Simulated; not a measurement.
**Sn2Pt: properties at the relaxed cell**

An exercise on one series of results from a longer session: the logs are not shown, and one member is left open.

The COD entry's cell or inner coordinates are ideal or old and differ from later refinements, so a difference from it is no clean test against experiment.

Method: DFT PBEsol, scalar-relativistic, plane waves, PAW.

## Starting point

Symmetry: Fm-3m, No. 225, cubic system. The conventional cell has a = 6.455 Å, b = 6.455 Å, c = 6.455 Å, α = 90.00°, β = 90.00°, γ = 90.00°. Sn (site symmetry -43m) is surrounded by 4 Pt at 2.80 Å. Pt (site symmetry m-3m) is surrounded by 8 Sn at 2.80 Å.

As a file:

```cif
data_structure
_symmetry_space_group_name_H-M 'Fm-3m'
_symmetry_Int_Tables_number 225
_cell_length_a 6.4552
_cell_length_b 6.4552
_cell_length_c 6.4552
_cell_angle_alpha 90.000
_cell_angle_beta 90.000
_cell_angle_gamma 90.000
_cell_volume 268.98
loop_
_atom_site_label
_atom_site_type_symbol
_atom_site_symmetry_multiplicity
_atom_site_Wyckoff_symbol
_atom_site_fract_x
_atom_site_fract_y
_atom_site_fract_z
_atom_site_occupancy
Sn1 Sn 8 c 0.25000 0.75000 0.75000 1
Pt1 Pt 4 a 0.00000 0.00000 0.00000 1
```

It is the result of an earlier relaxation at this level (volume 22.42 Å³/atom; gap on the mesh: none (metal)).

The first run:

File input.yaml:

```yaml
crystal:
  lattice:
    - [0.0, 3.2275884977, 3.2275884977]
    - [3.2275884977, 0.0, 3.2275884977]
    - [3.2275884977, 3.2275884977, 0.0]
  atoms:
    - { symbol: Sn, position: [0.25, 0.25, 0.25] }
    - { symbol: Sn, position: [0.75, 0.75, 0.75] }
    - { symbol: Pt, position: [0.0, 0.0, 0.0] }
basis:
  ecutwfc: 420
kpoints:
  mp_grid: { grid: [12, 12, 12] }
  band_path:
    path:
      - [[0.0, 0.0, 0.0], [0.5, 0.0, 0.5], [0.625, 0.25, 0.625]]
      - [[0.375, 0.375, 0.75], [0.0, 0.0, 0.0], [0.5, 0.5, 0.5], [0.5, 0.25, 0.75], [0.5, 0.0, 0.5]]
    npoints: 14
hamiltonian:
  xc: pbesol
scf:
  occupations: { method: gaussian, width: 0.1 }
  n_extra_bands: 7
output:
  forces: true
  stress: true
  eigenvalues: true
  populations: true
  dos: { projected: true, de: 0.02, nscf_kmesh: { grid: [18, 18, 18] } }
  bader: true
  write_density: true
  write_potential: true
  elf: true
  volumetric_format: npy
```

On the command line:

```
> dft run input.yaml --threads 1 --pin off --max-ram 2560MiB --backend cpu --events-out ev --progress --plain --runs-dir out
```

Steps of the session up to this table: Electronic structure at the relaxed geometry; The cell as listed, for comparison; Point at V/V0 = 0.97; Volume × 1.03; The cell scaled to 0.94 of its volume; The cell scaled to 1.06 of its volume; The cell scaled to 0.91 of its volume; The cell scaled to 1.10 of its volume; Point at V/V0 = 0.88.

One of the session's tables, all rows but one given; the rest of the session is left out.

It belongs to the step «Equation of state». 

| volume (Å³/atom) | energy above the lowest point (meV/atom) | pressure (GPa) |
| --- | --- | --- |
| 19.725 | 139.1 | 18.88 |
| 20.398 | 73.3 | 12.78 |
| 21.070 | 30.6 | 7.73 |
| 21.743 | 7.3 | 3.52 |
| 22.415 | 0.0 | 0.00 |
| 23.088 | ? | ? |
| 23.760 | 24.2 | -5.36 |
| 24.657 | 61.9 | -7.93 |

Q: Estimate the row for volume (Å³/atom) = 23.088 from the others.

Worked estimate for «energy above the lowest point (meV/atom)». A straight line through the neighbours (22.415, 0.0) and (23.760, 24.2) gives 0.0 + (24.2 − 0.0) × (23.088 − 22.415) / (23.760 − 22.415) = 12.1; a parabola fitted to 4 rows on both sides gives 6.7.

The run gave: energy above the lowest point (meV/atom): 6.4; pressure (GPa): -2.95. In «energy above the lowest point (meV/atom)» the line misses by +5.7 and the parabola by +0.3.

Wall-clock times with 3 atoms in the input, where recorded: PBEsol single point (9 runs), 7.1 to 50 s each; PBEsol cell relaxation, 36 s. They ran on one thread of Arm Neoverse V1. Each time covers all that its run computed. The hosts were shared, and the program was a development build.
